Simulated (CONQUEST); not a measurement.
Runs of CONQUEST 1.3 on CsI. It takes space group Pm-3m (No. 221, cubic). Conventional cell: a = 4.567 Å, b = 4.567 Å, c = 4.567 Å, α = 90.00°, β = 90.00°, γ = 90.00°. Cs (site symmetry m-3m) has 8 I at 3.95 Å as nearest neighbours. I (site symmetry m-3m) is surrounded by 8 Cs at 3.95 Å. 

```csv
task,level,potentials or basis,spin,fixed moment (μB),cell,k mesh,smearing,max steps of the ions,cell optimisation,other keys,gap on the mesh (eV),pressure (GPa),moment (μB),largest force (eV/Å)
single point,PBE,"PseudoDojo NC PBE, DZP, grid cutoff 120 Ha",off,-,as given,6 × 6 × 6,fermi-dirac 0.05 eV,-,-,-,3.97,0.6,-,-
relaxation of cell and atoms,BP86,"PseudoDojo NC PBEsol, SZ, grid cutoff 80 Ha","collinear, ferromagnetic start",-,"relaxed to 1 GPa from: atoms moved at random, drawn with an rms of 0.15 Å",4 × 4 × 4,fermi-dirac 0.05 eV,25,edges and atoms together,-,3.43,1.0,0.00,0.01
density of states,LDA-PZ,"PseudoDojo NC LDA, SZP, grid cutoff 120 Ha",off,-,volume scaled by 0.92,4 × 4 × 4,fermi-dirac 0.027 eV,-,-,-,3.74,-,-,-
single point,LDA,"PseudoDojo NC LDA, SZP, multi-site functions of range 8 bohr, grid cutoff 100 Ha","collinear, ferromagnetic start",2,as given,"6 × 6 × 6, shifted",methfessel-paxton of order 1 0.003 eV,-,-,SC.AbsResidual = T; Diag.GammaCentred = F,-,10.7,2.00,-
density of states,BLYP,"PseudoDojo NC PBE, SZP, grid cutoff 100 Ha",off,-,as given,6 × 6 × 6,fermi-dirac 0.01 eV,-,-,General.NeutralAtom = F,(a),-,-,-
single point,PBE,"PseudoDojo NC PBE, DZP, grid cutoff 120 Ha",off,-,"atoms moved at random, drawn with an rms of 0.05 Å",6 × 6 × 6,fermi-dirac 0.05 eV,-,-,-,3.97,0.7,-,0.08
```

Q: Fill in the values left out.

A: (a) 4.13.

Caveats: the basis of atomic orbitals isn't converged, which shifts pressures, moduli and gaps; spin-orbit coupling is left out, which moves the levels of the heavy elements (some runs); the atomic basis is small (some runs); the potentials were made for another functional, which shifts forces and pressure (some runs); only the three edges of the box relax, its angles stay right (some runs); multi-site functions contract the basis, which raises the energy a little and makes forces and stress less exact (some runs); the total moment is fixed, so each spin has its own Fermi level (some runs).

A k mesh can miss the band edges, and the runs leave out spin-orbit coupling on Cs, I.

Time and hardware: 6 timed runs behind this took 15 to 50 s of wall time each (median 35 s), on one thread of Intel Xeon 6975P-C (Granite Rapids) or Intel Xeon Platinum 8375C (Ice Lake). For example: BP86 cell relaxation, 25 s; LDA single point, 47 s; PBE single point (2 runs), 45 to 50 s each. Launch command of the longest: `Conquest`. This isn't a like-for-like benchmark. The hosts were shared, so the times are rough.
